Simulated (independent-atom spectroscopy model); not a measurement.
k-ratios are calculated against notional pure-element standards by Monte Carlo with 8000 tracks; absorption is included, secondary fluorescence is not, and H to Be give no line.

Question: At 15 keV and take-off angle 52.5° a compound of density 5.87 g/cm³ gives the k-ratios In Lα 0.354, Hg Mα 0.313, S Kα 0.246. It holds only these elements. What is its simplest formula?

Answer: The composition follows by iterating the matrix correction: In₂HgS₄, with mass fractions In 41.1 %, Hg 35.9 %, S 23.0 %. The matrix corrections, mass fraction over k-ratio, are In 1.16, Hg 1.15, S 0.93; the escaping fractions of the generated X-rays are In 0.81, Hg 0.82, S 0.83.

Run: 0.62 s of CPU time on 1 thread of Intel(R) Xeon(R) Processor @ 2.60GHz (shared host), peak memory 0.87 GiB. The time includes the standards where they had not yet been cached.
